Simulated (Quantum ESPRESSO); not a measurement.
Crystal: NbC (Niobocarbide).

```
CELL_PARAMETERS angstrom
0.00000 2.23455 2.23455
2.23455 0.00000 2.23455
2.23455 2.23455 0.00000
ATOMIC_POSITIONS crystal
Nb 0.00000 0.00000 0.00000
C 0.50000 0.50000 0.50000
```

Program: Quantum ESPRESSO 7.5. Alike in all runs: task band structure; potentials or basis SG15 PBE 1.2; no spin polarisation; cell as given; cutoff (eV) 1197; smearing fermi-dirac 0.05 eV. Hardware: 1 thread of Arm Neoverse V2, with other jobs on the host.

Problem. Order these runs on this cell by their wall time, lowest first.
A. level optB88-vdW; k mesh 10 × 10 × 10; SCF threshold 4e-10 Ry
B. level r2SCAN; k mesh 8 × 8 × 8; symmetry off; SCF threshold 1e-08 Ry
C. level AM05; k mesh 10 × 10 × 10; SCF threshold 4e-10 Ry

Solution. C (37 s), A (150 s), B (370 s).

Runs at the PBE level aren't shown here.
